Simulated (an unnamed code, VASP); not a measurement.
## Two plane-wave programs on AlCu3

INCAR

```
SYSTEM = AlCu3
PREC = Accurate
ENCUT = 520
EDIFF = 1E-7
ISMEAR = 1
SIGMA = 0.15
LREAL = .FALSE.
LASPH = .TRUE.
NELM = 100
ALGO = Normal
ISIF = 2
LWAVE = .FALSE.
LCHARG = .FALSE.
GGA = PE
NBANDS = 26
```

The input KPOINTS:

```
Automatic mesh
0
G
  6 6 6
  0 0 0
```

Contents of POSCAR:

```
AlCu3
1.0
    3.7087192880      0.0000000000      0.0000000000
    0.0000000000      3.7087192880      0.0000000000
    0.0000000000      0.0000000000      3.7087192880
Al Cu
1 3
Direct
    0.0000000000      0.0000000000      0.0000000000
    0.5000000000      0.5000000000      0.0000000000
    0.5000000000      0.0000000000      0.5000000000
    0.0000000000      0.5000000000      0.5000000000
```

Input for the unnamed code:

```yaml
crystal:
  lattice:
    - [3.708719288022121, 0.0, 0.0]
    - [0.0, 3.708719288022121, 0.0]
    - [0.0, 0.0, 3.708719288022121]
  atoms:
    - { symbol: Al, position: [0.0, 0.0, 0.0] }
    - { symbol: Cu, position: [0.5, 0.5, 0.0] }
    - { symbol: Cu, position: [0.5, 0.0, 0.5] }
    - { symbol: Cu, position: [0.0, 0.5, 0.5] }
basis:
  ecutwfc: 435.382179935808
kpoints:
  mp_grid:
    grid: [6, 6, 6]
scf:
  convergence:
    dr2_threshold: 1.0e-08
  occupations:
    method: cold
    width: 0.15
output:
  stress: true
```

The cell comes from a database or a generator and needn't be the stable form of this composition.

Alike in both runs: task single point; functional PBE; k mesh 6 × 6 × 6; no spin polarisation.

|  | VASP | unnamed code |
| --- | --- | --- |
| version | VASP 6.6.1 | unnamed code |
| potentials or method | VASP PAW PBE potentials, release 64 (Al, Cu) | plane waves, PAW |
| plane-wave cutoff (eV) | 520 | 435 |
| occupations | methfessel-paxton of order 1, width 0.15 eV | cold, width 0.15 eV |
| valence electrons in the cell | 36 | 60 |

VASP gave:

```
pressure (GPa) : -1.9
```

Problem. Estimate the unnamed code's values.

Solution. Pressure (GPa): -2.4.

The two sets of potentials don't hold the same shells in valence. The unnamed code warned: «stress_scf_threshold_loose».
